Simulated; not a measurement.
## ⁴⁷Ti fingerprints of the forms of Ti3Zn2O8

All values are calculated (DFT, PBE, plane waves and PAW, scalar-relativistic, 420 eV cutoff), not measured. Q(⁴⁷Ti) = 302.0 mb, I = 5/2. The cells come from the Materials Project (computed, not necessarily observed phases), with the atoms as given. Forces reach 0.2 eV/Å in them. Spin–orbit coupling is left out.

Task: Rank the structures by their largest ⁴⁷Ti |C_Q|, smallest first.
A. R-3m, 13 atoms in the cell run; Ti site: 6 O at 1.95–2.06 Å
B. C2/m, 13 atoms in the cell run; Ti sites: (1) 6 O at 1.97–1.98 Å. (2) 6 O at 1.90–2.08 Å.

Result: B (19.3 MHz), A (52.3 MHz).

Cost: of two timed runs behind this (inputs of 13 atoms), the shorter needed 22 s of wall time and the longer 36 s, on one thread of Arm Neoverse V1. The hosts were shared with other jobs. The program was a development build.
